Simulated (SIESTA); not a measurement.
CuWO4 under changes of volume

One of the cells (11.017 Å³/atom); the others are scaled copies at fixed shape and fractional positions:

```
W Cu O
1.0
     4.69640    0.00000    0.00000
     0.20748    4.86918    0.00000
     0.73154    0.13478    5.78104
W Cu O
2 2 8
Direct
  0.98340 0.26700 0.82550
  0.01660 0.73300 0.17450
  0.50380 0.23620 0.33790
  0.49620 0.76380 0.66210
  0.21550 0.05120 0.09640
  0.78450 0.94880 0.90360
  0.27070 0.09560 0.61410
  0.72930 0.90440 0.38590
  0.77570 0.43240 0.12310
  0.22430 0.56760 0.87690
  0.75190 0.41710 0.64440
  0.24810 0.58290 0.35560
```

| Quantity | Value |
| --- | --- |
| Program | SIESTA 5.4.2 |
| Functional | LDA |
| Potentials or basis | PseudoDojo 0.4 standard (LDA files) |
| Basis | DZP (energy shift 0.003 Ry; two zetas on semicore shells) |
| Grid cutoff | 800 Ry |
| Energy shift | 0.003 Ry |
| k mesh | 4 × 4 × 4 |
| Occupations | fermi-dirac, width 0.05 eV |
| Spin | no spin polarisation |

| volume (Å³/atom) | energy over the lowest point (meV/atom) | pressure (GPa) | largest force (eV/Å) |
| --- | --- | --- | --- |
| 10.356 | 33.91 | 17.5 | 4.900 |
| 10.576 | ? | ? | ? |
| 10.796 | 3.44 | 5.2 | 3.463 |
| 11.017 | 0.00 | 0.0 | 3.102 |
| 11.237 | 3.36 | -4.7 | 2.914 |
| 11.457 | 12.79 | -8.9 | 2.752 |
| 11.678 | 27.66 | -12.6 | 2.612 |

What does the run at 10.576 Å³/atom give?

Energy over the lowest point 14.45 meV/atom; pressure 11.0 GPa; largest force 4.155 eV/Å.

Worked out: A Birch-Murnaghan fit of order 3 (a polynomial in V^(-2/3)) to the other rows has its minimum at 11.01 Å³/atom with B0 = V·E''(V) = 247 GPa and B' = 4.6 at fixed shape and positions, which overstates the stiffness. It gives 14.43 meV/atom at 10.576 Å³/atom, against the run's 14.45, and -dE/dV = 11.0 GPa, against 11.0.

Energies are extrapolated to zero smearing.

Caveats: short orbitals over semicore shells can move pressures by several GPa; the basis of atomic orbitals isn't converged, which shifts pressures, moduli and gaps; the run has no spin polarisation; forces of over 1 eV/Å show positions far from the minimum, so gaps and moduli don't describe the material at rest.

Cost: 7 timed runs behind this (LDA single point; inputs of 12 atoms) needed 2.9 to 3.2 min of wall time each (median 3 min), on one thread of Arm Neoverse V2. Launch command of the longest: `siesta < CuWO4.fdf > CuWO4.out 2>&1`. The hosts were shared, so the times are rough.
